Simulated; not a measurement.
input.yaml

```yaml
crystal:
  lattice:
    - [0.0, 3.2587580828, 3.2587580828]
    - [3.2587580828, 0.0, 3.2587580828]
    - [3.2587580828, 3.2587580828, 0.0]
  atoms:
    - { symbol: Tl, position: [0.0, 0.0, 0.0] }
    - { symbol: Br, position: [0.5, 0.5, 0.5] }
basis:
  ecutwfc: 420
kpoints:
  mp_grid: { grid: [8, 8, 8] }
hamiltonian:
  xc: pbesol
scf:
  occupations: { method: gaussian, width: 0.02 }
output:
  forces: true
  stress: true
  eigenvalues: true
```

Launched with
```bash
dft run input.yaml --threads 1 --pin off --max-ram 1331MiB --backend cpu --events-out ev --progress --plain --runs-dir out
```

The calculation used DFT PBEsol, scalar-relativistic, plane waves, PAW.

Abridged output:

```
Pseudopotentials: kind: paw
Pseudopotential: Tl, paw, valence charge 13, recommended cutoff 420 eV (normal)
Pseudopotential: Br, paw, valence charge 7, recommended cutoff 420 eV (normal)
Functional definition: PBEsol
Crystal: 2 atoms, lattice volume = 69.213 Å³
Basis set: ecut = 420 eV, 1363 PW (Γ), exchange–correlation on 64×64×64 points (8 copies of the dense FFT grid, shifted against one another)
Bands: 14, of which v1, the nominal top of the filled ones, is band 10 counted from 1 (9 counted from 0)
Symmetry: 48 space group operations
Space group: Fm-3m (ITA 225), of the structure as read, at distance tolerance 4.1e-5 Å
k-points: 29 of 512
Initial density: superposition of atomic densities (neutral atoms: chi_scale 0, normalization atom), corrected by the library's trained network
Initial wavefunctions: pseudopotential atomic-orbital guess
Functional: x = pbesol(κ = 0.804, μ = 0.12345679), c = pbesol(β = 0.046)
SCF iter   1: F=—  HF=-14033.701947 eV  |F-HF|=—  |Δ(HF+E_count)|=         —  Δρ=2.21e-3  dr2=5.36e-3  ethr=1.77e-3  ⟨swp⟩=6.8  Hψ=2341  notcnv=0
SCF iter   2: F=—  HF=-14033.698451 eV  |F-HF|=—  |Δ(HF+E_count)|=   3.50e-3  Δρ=7.10e-4  dr2=3.25e-4  ethr=2.68e-5  ⟨swp⟩=2.1  Hψ=1049  notcnv=0
SCF iter   3: F=—  HF=-14033.698514 eV  |F-HF|=—  |Δ(HF+E_count)|=   6.30e-5  Δρ=2.31e-4  dr2=2.60e-5  ethr=1.62e-6  ⟨swp⟩=2.9  Hψ=746  notcnv=0
SCF iter   4: F=—  HF=-14033.698532 eV  |F-HF|=—  |Δ(HF+E_count)|=   1.85e-5  Δρ=5.36e-5  dr2=2.39e-6  ethr=1.30e-7  ⟨swp⟩=3.0  Hψ=709  notcnv=0
SCF iter   5: F=—  HF=-14033.698533 eV  |F-HF|=—  |Δ(HF+E_count)|=   5.13e-7  Δρ=1.15e-5  dr2=1.37e-7  ethr=1.19e-8  ⟨swp⟩=2.0  Hψ=657  notcnv=0
SCF iter   6: F=—  HF=-14033.698533 eV  |F-HF|=—  |Δ(HF+E_count)|=   1.68e-7  Δρ=9.01e-6  dr2=1.10e-7  ethr=5.00e-10  ⟨swp⟩=6.1  Hψ=2022  notcnv=0
SCF iter   7: F=-14033.698533 eV  HF=-14033.698533 eV  |F-HF|=1.65e-8  |Δ(HF+E_count)|=   2.29e-8  Δρ=4.34e-6  dr2=2.44e-8  ethr=5.00e-10  ⟨swp⟩=4.0  Hψ=1392  notcnv=0
SCF 1 converged in 7 iterations: F = -14033.698533 eV  dr2 = 2.44e-8
SCF converged after 7 iterations
Free energy (F): -14033.698533 eV
Harris-Foulkes:  -14033.698533 eV  (|F-HF|=1.65e-8)
Internal energy: -14033.698533 eV  (E = F + TS)
E sigma→0 (E₀):  -14033.698533 eV
Fermi energy:    5.387786 eV
--- Per-component energies (eV) ---
  E_band       = -61.114913
  E_kinetic    = 464.809592
  E_local      = -1325.728921  (includes V_loc(G=0)·N_el)
  E_nonlocal   = 390.482865
  E_hartree    = 468.484578
  E_xc         = -490.614331
  E_vxc        = -246.065695  (∫ρ·V_xc dr)
  E_paw        = -12218.032845  (= ΣΔE_a)
  E_vpaw       = -281.580784  (= ΣTr[D̂ρ^β])
  E_aug_tail   = 0.000032  (compensation charges beyond the density's cutoff)
  E_ewald      = -1323.230037
  E_core_change = 0.130535  (= ΣΔE_core)
  E_smearing   =  0.000000  (= −TS)
--- Forces (eV/Å), atoms counted from 1 ---
  atom   1  Tl     0.00000000     0.00000000     0.00000000
  atom   2  Br     0.00000000     0.00000000     0.00000000
--- Stress (GPa, compression-positive) ---
        0.424033       0.000000       0.000000
        0.000000       0.424033       0.000000
        0.000000       0.000000       0.424033
  P = ⅓ Tr σ = 0.4240 GPa (4.240 kbar)
--- Band table (eV; the first three rows and the last of 29) ---
  k-point 0: bands = ["-9.7706", "-5.6267", "-5.6267", "-5.6267", "-5.6222", "-5.6222", "0.0919", "2.5057", "2.5057", "2.5057", "10.7281", "10.7281", "10.7281", "12.3529"]
  k-point 1: bands = ["-9.7422", "-5.6299", "-5.6299", "-5.6268", "-5.6199", "-5.6199", "-0.1606", "2.5325", "2.5325", "2.8209", "9.5518", "10.1736", "10.1736", "12.1880"]
  k-point 2: bands = ["-9.6719", "-5.6460", "-5.6460", "-5.6277", "-5.6059", "-5.6059", "-0.6292", "2.6014", "2.6014", "3.4768", "7.9992", "9.2846", "9.2846", "12.1821"]
  k-point 28: bands = ["-9.5724", "-5.6343", "-5.6137", "-5.6137", "-5.5718", "-5.5141", "-0.2371", "1.3991", "1.3991", "3.4915", "8.1701", "9.4289", "9.4289", "13.3312"]
```

The run converged.

Spin–orbit coupling is left out, which can shift energies with elements as heavy as these.

Run time: the PBEsol single point behind this (2 atoms in its input) took 3.9 s of wall time on one thread (processor not recorded). The program was a development build.
